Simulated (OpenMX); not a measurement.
# Pb (P-1) in OpenMX: convergence with criterion

Aim: find how far criterion must go before the results for Pb settle, at PBE. This setting moves, with any that are tied to it; all else stays.

All numbers are computed with OpenMX 3.8.5; they aren't measurements. Logs are shortened: lines on timing, memory, paths and dates and some standing lists are left out, and cuts for length are marked.

**1. The cell of the first run**

The typed cell holds 2 atoms: a = 3.507 Å, b = 3.507 Å, c = 6.452 Å, α = 106.51°, β = 106.51°, γ = 59.89°.

This isn't the form of Pb at room conditions, which is fcc.

The cell isn't the ideal one: atoms moved at random, drawn with an rms of 0.1 Å.

**2. With criterion 1.0e-3**

File Pb.dat:

```
System.CurrrentDirectory             ./
System.Name                          Pb
DATA.PATH                            ./DFT_DATA13
level.of.stdout                      1
level.of.fileout                     1
Species.Number                       1
<Definition.of.Atomic.Species
  Pb  Pb8.0-s3p2d2           Pb_PBE13
Definition.of.Atomic.Species>

Atoms.Number                         2
Atoms.SpeciesAndCoordinates.Unit     Ang
<Atoms.SpeciesAndCoordinates
    1  Pb    3.9607748648    0.1017776050    4.4216894517   7.000  7.000
    2  Pb   -0.0662520787   -0.0208533120    1.5952361571   7.000  7.000
Atoms.SpeciesAndCoordinates>

Atoms.UnitVectors.Unit               Ang
<Atoms.UnitVectors
     3.0386068135   -1.7503199600    0.0000000000
     3.0386068135    1.7503199600    0.0000000000
    -2.1154626375    0.0000000000    6.0952248674
Atoms.UnitVectors>

scf.XcType                           GGA-PBE
scf.SpinPolarization                 off
scf.ElectronicTemperature            580.226
scf.energycutoff                     500.0
scf.maxIter                          100
scf.EigenvalueSolver                 band
scf.Kgrid                            7 7 5
scf.Mixing.Type                      rmm-diisk
scf.Init.Mixing.Weight               0.05
scf.Min.Mixing.Weight                0.001
scf.Max.Mixing.Weight                0.3
scf.Mixing.History                   25
scf.Mixing.StartPulay                8
scf.criterion                        1.0e-3
scf.stress.tensor                    on
MD.Type                              nomd
```

Potentials or basis: OpenMX 2013 PBE set, Pb8.0-s3p2d2, grid cutoff 500 Ry.

Run with:

```sh
> openmx Pb.dat -nt 1 > Pb.std
```

Pb.out:

```text
Required cutoff energy (Ryd) for 3D-grids = 500.0000
      Used cutoff energy (Ryd) for 3D-grids = 495.0058, 495.0058, 488.0818
  Num. of grids of a-, b-, and c-axes = 40, 40, 81

  Num.Grid1.    40
  Num.Grid2.    40
  Num.Grid3.    81

  Cell_Volume =    437.530354161069 (Bohr^3)
  GridVol     =      0.003376005819 (Bohr^3)
  Cell vectors (bohr) of the grid cell (gtv)
    gtv_a =  0.143553356614, -0.082690627919,  0.000000000000
    gtv_b =  0.143553356614,  0.082690627919,  0.000000000000
    gtv_c = -0.049353638567,  0.000000000000,  0.142201294298
    |gtv_a| =  0.165666249250
    |gtv_b| =  0.165666249250
    |gtv_c| =  0.150522389497

***********************************************************

***********************************************************
                  SCF history at MD= 1
***********************************************************

   SCF=   1  NormRD=  1.000000000000  Uele= -17.391521607414
   SCF=   2  NormRD=  0.546095437613  Uele= -17.436301066546
   SCF=   3  NormRD=  0.498487759990  Uele= -17.484191069141
   SCF=   4  NormRD=  0.316578730364  Uele= -17.668479981092
   SCF=   5  NormRD=  0.202322235544  Uele= -17.785754992786
   SCF=   6  NormRD=  0.130188165046  Uele= -17.860661018950
   SCF=   7  NormRD=  0.084440716792  Uele= -17.908659627516
   SCF=   8  NormRD=  0.055288484440  Uele= -17.939511475709
   SCF=   9  NormRD=  0.005166242807  Uele= -17.995927318367
   SCF=  10  NormRD=  0.001265910606  Uele= -17.996979249436
   SCF=  11  NormRD=  0.000057901009  Uele= -17.996825662725

***********************************************************
        Total energy (Hartree) at MD = 1
***********************************************************

  Uele.        -17.996825662725

  Ukin.         70.715271383900
  UH0.       -1489.797781117291
  UH1.           0.004066595785
  Una.         -43.972118049820
  Unl.         -22.264517943855
  Uxc0.        -14.006770943901
  Uxc1.        -14.006770943901
  Ucore.      1383.640307824750
  Uhub.          0.000000000000
  Ucs.           0.000000000000
  Uzs.           0.000000000000
  Uzo.           0.000000000000
  Uef.           0.000000000000
  UvdW           0.000000000000
  Utot.       -129.688313194333

  Note:
[... 19 lines left out ...]
  (see also PRB 72, 045121(2005) for the energy contributions)

  Chemical potential (Hartree)      -0.148031986808

***********************************************************
           Eigenvalues (Hartree) of SCF KS-eq.
***********************************************************

   Chemical Potential (Hatree) =  -0.14803198680807
   Number of States            =  28.00000000000001
   Eigenvalues
              Up-spin           Down-spin

   kloop=0
   k1=  -0.42857 k2=  -0.42857 k3=  -0.40000

    1   -0.77390707508447  -0.77390707508447
    2   -0.77146955396884  -0.77146955396884
    3   -0.77105075256823  -0.77105075256823
    4   -0.76851604226640  -0.76851604226640
    5   -0.76613687016016  -0.76613687016016
    6   -0.76389886348061  -0.76389886348061
[... 14 lines left out ...]
   21    0.19693170764468   0.19693170764468
   22    0.41989472212072   0.41989472212072
   [... 16 higher levels ...]

   kloop=1
   k1=  -0.42857 k2=  -0.42857 k3=  -0.20000

    1   -0.77497813370831  -0.77497813370831
    2   -0.77088852488809  -0.77088852488809
    3   -0.77013744786154  -0.77013744786154
    4   -0.76776074744443  -0.76776074744443
    5   -0.76699912177646  -0.76699912177646
    6   -0.76481609160518  -0.76481609160518
[... 14 lines left out ...]
   21    0.26677226218162   0.26677226218162
   22    0.30496393570368   0.30496393570368
   [... 16 higher levels ...]

   [... 120 further k-points ...]

   kloop=122
   k1=   0.00000 k2=  -0.00000 k3=   0.00000

    1   -0.77403204536915  -0.77403204536915
    2   -0.76846127961077  -0.76846127961077
    3   -0.76844135837824  -0.76844135837824
    4   -0.76817544173975  -0.76817544173975
    5   -0.76793867245760  -0.76793867245760
    6   -0.76755062056476  -0.76755062056476
[... 14 lines left out ...]
   21    0.33121057484099   0.33121057484099
   22    0.33623807599684   0.33623807599684
   [... 16 higher levels ...]

***********************************************************
                   Mulliken populations
***********************************************************

  Total spin moment (muB)   0.000000000

                    Up spin      Down spin     Sum           Diff
      1   Pb      7.000000000  7.000000000  14.000000000   0.000000000
      2   Pb      7.000000000  7.000000000  14.000000000   0.000000000

 Sum of MulP: up   =    14.00000 down          =    14.00000
              total=    28.00000 ideal(neutral)=    28.00000

  Decomposed Mulliken populations

    1   Pb          Up spin      Down spin     Sum           Diff
            multiple
  s           0    0.925591641  0.925591641   1.851183281   0.000000000
   sum over m      0.925591641  0.925591641   1.851183281   0.000000000
  s           1    0.006332648  0.006332648   0.012665296   0.000000000
   sum over m      0.006332648  0.006332648   0.012665296   0.000000000
  s           2   -0.001861254 -0.001861254  -0.003722508   0.000000000
   sum over m     -0.001861254 -0.001861254  -0.003722508   0.000000000
   sum over m+mul  0.930063035  0.930063035   1.860126069   0.000000000
  px          0    0.323580786  0.323580786   0.647161573   0.000000000
  py          0    0.325733735  0.325733735   0.651467470   0.000000000
  pz          0    0.330148203  0.330148203   0.660296406   0.000000000
   sum over m      0.979462724  0.979462724   1.958925448   0.000000000
  px          1   -0.004140746 -0.004140746  -0.008281493   0.000000000
  py          1   -0.004069930 -0.004069930  -0.008139860   0.000000000
  pz          1   -0.002685550 -0.002685550  -0.005371099   0.000000000
   sum over m     -0.010896226 -0.010896226  -0.021792452   0.000000000
   sum over m+mul  0.968566498  0.968566498   1.937132996   0.000000000
  d3z^2-r^2   0    0.998501549  0.998501549   1.997003099   0.000000000
  dx^2-y^2    0    0.998934535  0.998934535   1.997869069   0.000000000
  dxy         0    0.998864538  0.998864538   1.997729075   0.000000000
  dxz         0    0.999274543  0.999274543   1.998549085   0.000000000
  dyz         0    0.999268579  0.999268579   1.998537157   0.000000000
   sum over m      4.994843743  4.994843743   9.989687486   0.000000000
  d3z^2-r^2   1    0.027412572  0.027412572   0.054825143   0.000000000
  dx^2-y^2    1    0.019167386  0.019167386   0.038334772   0.000000000
  dxy         1    0.018968418  0.018968418   0.037936837   0.000000000
  dxz         1    0.020406594  0.020406594   0.040813188   0.000000000
  dyz         1    0.020571754  0.020571754   0.041143508   0.000000000
   sum over m      0.106526724  0.106526724   0.213053448   0.000000000
   sum over m+mul  5.101370467  5.101370467  10.202740934   0.000000000

    2   Pb          Up spin      Down spin     Sum           Diff
            multiple
  s           0    0.925591641  0.925591641   1.851183281   0.000000000
   sum over m      0.925591641  0.925591641   1.851183281   0.000000000
  s           1    0.006332648  0.006332648   0.012665296   0.000000000
   sum over m      0.006332648  0.006332648   0.012665296   0.000000000
  s           2   -0.001861254 -0.001861254  -0.003722508   0.000000000
   sum over m     -0.001861254 -0.001861254  -0.003722508   0.000000000
   sum over m+mul  0.930063035  0.930063035   1.860126069   0.000000000
  px          0    0.323580786  0.323580786   0.647161573   0.000000000
  py          0    0.325733735  0.325733735   0.651467470   0.000000000
  pz          0    0.330148203  0.330148203   0.660296406   0.000000000
   sum over m      0.979462724  0.979462724   1.958925448   0.000000000
  px          1   -0.004140746 -0.004140746  -0.008281493   0.000000000
  py          1   -0.004069930 -0.004069930  -0.008139860   0.000000000
  pz          1   -0.002685550 -0.002685550  -0.005371099   0.000000000
   sum over m     -0.010896226 -0.010896226  -0.021792452   0.000000000
   sum over m+mul  0.968566498  0.968566498   1.937132996   0.000000000
  d3z^2-r^2   0    0.998501549  0.998501549   1.997003099   0.000000000
  dx^2-y^2    0    0.998934535  0.998934535   1.997869069   0.000000000
  dxy         0    0.998864538  0.998864538   1.997729075   0.000000000
  dxz         0    0.999274543  0.999274543   1.998549085   0.000000000
  dyz         0    0.999268579  0.999268579   1.998537157   0.000000000
   sum over m      4.994843743  4.994843743   9.989687486   0.000000000
  d3z^2-r^2   1    0.027412572  0.027412572   0.054825143   0.000000000
  dx^2-y^2    1    0.019167386  0.019167386   0.038334772   0.000000000
  dxy         1    0.018968418  0.018968418   0.037936837   0.000000000
  dxz         1    0.020406594  0.020406594   0.040813188   0.000000000
  dyz         1    0.020571754  0.020571754   0.041143508   0.000000000
   sum over m      0.106526724  0.106526724   0.213053448   0.000000000
   sum over m+mul  5.101370467  5.101370467  10.202740934   0.000000000

***********************************************************
       xyz-coordinates (Ang) and forces (Hartree/Bohr)
***********************************************************

<coordinates.forces
  2
    1    Pb     3.96077   0.10178   4.42169   0.000371512200 -0.000103288965 -0.001692022465
    2    Pb    -0.06625  -0.02085   1.59524  -0.000371512200  0.000103288965  0.001692022465
coordinates.forces>

***********************************************************
       Fractional coordinates of the final structure
***********************************************************

     1     Pb     0.87519000001556   0.93333799999609   0.72543500000290
     2     Pb     0.08615900000251   0.07424500000448   0.26171900000475
```

It took 77 s on 1 thread of Arm Neoverse V1, shared host; peak memory 1.1 GiB.

Results:

```
Free energy            : -3529.0057 eV
Pressure               : 1.6 GPa
Largest force          : 0.089 eV/Å
Band gap on the k mesh : none (metal or under the smearing width)
```

**3. With criterion 1.0e-4**

Pb.dat, as its differences from that of step 2:

```diff
@@ -37,3 +37,3 @@
 scf.Mixing.StartPulay                8
-scf.criterion                        1.0e-3
+scf.criterion                        1.0e-4
 scf.stress.tensor                    on
```

Potentials or basis: OpenMX 2013 PBE set, Pb8.0-s3p2d2, grid cutoff 500 Ry.

Run with:

```sh
> openmx Pb.dat -nt 1 > Pb.std
```

It took 81 s on 1 thread of Arm Neoverse V1, shared host; peak memory 1.1 GiB.

What came out:

```yaml
Free_energy: -3529.0058 eV
Pressure: 1.6 GPa
Largest_force: 0.089 eV/Å
Band_gap_on_the_k_mesh: none (metal or under the smearing width)
```

**4. With criterion 1.0e-5**

Pb.dat, as its differences from that of step 3:

```diff
@@ -37,3 +37,3 @@
 scf.Mixing.StartPulay                8
-scf.criterion                        1.0e-4
+scf.criterion                        1.0e-5
 scf.stress.tensor                    on
```

Run with:

```sh
> openmx Pb.dat -nt 1 > Pb.std
```

Run time: 84 s. Hardware: 1 thread of Arm Neoverse V1, shared host; peak memory 1.1 GiB.

What came out:

```yaml
Free_energy: -3529.0057 eV
Pressure: 1.6 GPa
Largest_force: 0.089 eV/Å
Band_gap_on_the_k_mesh: none (metal or under the smearing width)
```

**5. With criterion 1.0e-6**

Pb.dat, as its differences from that of step 4:

```diff
@@ -37,3 +37,3 @@
 scf.Mixing.StartPulay                8
-scf.criterion                        1.0e-5
+scf.criterion                        1.0e-6
 scf.stress.tensor                    on
```

Run with:

```sh
> openmx Pb.dat -nt 1 > Pb.std
```

It took 88 s on 1 thread of Arm Neoverse V1, shared host; peak memory 1.1 GiB.

What came out:

* Free energy: -3529.0057 eV
* Pressure: 1.6 GPa
* Largest force: 0.089 eV/Å
* Band gap on the k mesh: none (metal or under the smearing width)

**6. With criterion 1.0e-7**

Pb.dat, as its differences from that of step 5:

```diff
@@ -37,3 +37,3 @@
 scf.Mixing.StartPulay                8
-scf.criterion                        1.0e-6
+scf.criterion                        1.0e-7
 scf.stress.tensor                    on
```

Potentials or basis: OpenMX 2013 PBE set, Pb8.0-s3p2d2, grid cutoff 500 Ry.

Run with:

```sh
> openmx Pb.dat -nt 1 > Pb.std
```

Wall time 88 s (1 thread of Arm Neoverse V1, shared host); peak memory 1.1 GiB.

What came out:

* Free energy: -3529.0057 eV
* Pressure: 1.6 GPa
* Largest force: 0.089 eV/Å
* Band gap on the k mesh: none (metal or under the smearing width)

**7. With criterion 1.0e-8**

Pb.dat, as its differences from that of step 6:

```diff
@@ -37,3 +37,3 @@
 scf.Mixing.StartPulay                8
-scf.criterion                        1.0e-7
+scf.criterion                        1.0e-8
 scf.stress.tensor                    on
```

Run with:

```sh
> openmx Pb.dat -nt 1 > Pb.std
```

Run time: 95 s. Hardware: 1 thread of Arm Neoverse V1, shared host; peak memory 1.1 GiB.

Results:

```
Free energy            : -3529.0057 eV
Pressure               : 1.6 GPa
Largest force          : 0.089 eV/Å
Band gap on the k mesh : none (metal or under the smearing width)
```

**8. With criterion 1.0e-9**

Pb.dat, as its differences from that of step 7:

```diff
@@ -37,3 +37,3 @@
 scf.Mixing.StartPulay                8
-scf.criterion                        1.0e-8
+scf.criterion                        1.0e-9
 scf.stress.tensor                    on
```

Run with:

```sh
> openmx Pb.dat -nt 1 > Pb.std
```

It took 98 s on 1 thread of Arm Neoverse V1, shared host; peak memory 1.1 GiB.

Results:

- Free energy: -3529.0057 eV
- Pressure: 1.6 GPa
- Largest force: 0.089 eV/Å
- Band gap on the k mesh: none (metal or under the smearing width)

**9. With criterion 1.0e-10**

Pb.dat, as its differences from that of step 8:

```diff
@@ -37,3 +37,3 @@
 scf.Mixing.StartPulay                8
-scf.criterion                        1.0e-9
+scf.criterion                        1.0e-10
 scf.stress.tensor                    on
```

Potentials or basis: OpenMX 2013 PBE set, Pb8.0-s3p2d2, grid cutoff 500 Ry.

Run with:

```sh
> openmx Pb.dat -nt 1 > Pb.std
```

It took 1.7 min on 1 thread of Arm Neoverse V1, shared host; peak memory 1.1 GiB.

The run converged. Its results:

```yaml
Free_energy: -3529.0057 eV
Pressure: 1.6 GPa
Largest_force: 0.089 eV/Å
Band_gap_on_the_k_mesh: none (metal or under the smearing width)
```

**10. Result**

```tsv
criterion	energy less the tightest run, at zero smearing (meV/atom)	SCF cycles	CPU time (s)	peak memory (GiB)
1.0e-3	0.00	11	77	1.1
1.0e-4	0.00	12	81	1.1
1.0e-5	0.00	13	84	1.1
1.0e-6	0.00	14	88	1.1
1.0e-7	0.00	14	88	1.1
1.0e-8	0.00	16	95	1.1
1.0e-9	0.00	17	98	1.1
1.0e-10	0.00	18	100	1.1
```

Against the tightest run, the energy stays within 1 meV/atom from 1.0e-3 on. The tightest run that finished is the yardstick and may itself not be fully converged.

Caveats: the basis of atomic orbitals isn't converged, which shifts pressures, moduli and gaps.
